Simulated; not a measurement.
## Bi: equation of state with r2SCAN

The system is Bi.

```xyz
2
Lattice="3.2384 0.0000 0.0000 0.0000 3.2216 0.0000 -0.0805 0.0000 6.4439" Properties=species:S:1:pos:R:3 pbc="T T T"
Bi    1.7022    0.0000    4.8302
Bi    1.4558    0.0000    1.6137
```

This isn't the form of Bi at room conditions, which is rhombohedral.

```yaml
Program: an electronic-structure code
Task: equation of state
Functional: r2SCAN
Potentials_or_basis: all-electron LAPW, scalar-relativistic
Basis_error_allowed: 0.001 eV/atom
k_mesh: 8 × 8 × 4
Occupations: fermi-dirac, width 0.05 eV
Spin: no spin polarisation
```

* Equilibrium volume: 34.33 Å³/atom
* Bulk modulus at fixed shape and positions: 51 GPa
* Pressure derivative of the bulk modulus: 4.7

Energy against volume, from the lowest point:
```tsv
volume (Å³/atom)	energy (meV/atom)
31.597	40.82
32.270	22.31
32.942	9.72
33.614	2.48
34.286	0.00
34.959	1.75
35.631	7.32
```

All runs of the series together: 2.9 min on 1 thread of Intel(R) Xeon(R) Platinum 8488C (Sapphire Rapids) (shared host).

Caveat: the cell was scaled at fixed shape and fractional positions, which overstates the stiffness of a crystal with free parameters, most of all of layers and chains.
